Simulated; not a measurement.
**BaP2Ir2: reading a single point**

```
P Ir Ba
1.0
     0.00000    3.93475    0.00000
     3.93475    0.00000    0.00000
     1.96737    1.96737   -6.26808
P Ir Ba
2 2 1
Direct
  0.35230 0.35230 0.29540
  0.64770 0.64770 0.70460
  0.75000 0.25000 0.50000
  0.25000 0.75000 0.50000
  0.00000 0.00000 0.00000
```

Level: PBE, no spin polarisation; 420 eV; 9×9×9 Γ-centred mesh; fermi-dirac occupations (width 0.1 eV); the program, fixed geometry.

**Question.** Give the Bader charges.

**Answer.** Bader charges in e: Ba +1.23, P -0.25, Ir -0.37. In the mean Ba gives up most and Ir takes most.

**Question.** Is it stable against the elements?

**Answer.** -0.85 eV an atom against the elements' usual phases (free molecules for gases, crystals otherwise, with no correction for O₂ or N₂), so it is bound against them; other compounds may still compete. Relaxing would lower it.

**Question.** What happens at the Fermi level?

**Answer.** It is a metal, with about 2.8 states/eV a cell as the mean within 0.25 eV of the Fermi level.

**Question.** Where is the largest force?

**Answer.** The largest is on P1 (and as large on other atoms): 0.45 eV/Å, components (0.00, 0.00, 0.45). It makes 123° with the line to a nearest neighbour, Ir3 at 2.35 Å.

Origin: a database entry at a rescaled volume.

The run behind this (5 atoms in its input) took 78 s of wall time on one thread (processor not recorded). The program was a development build.
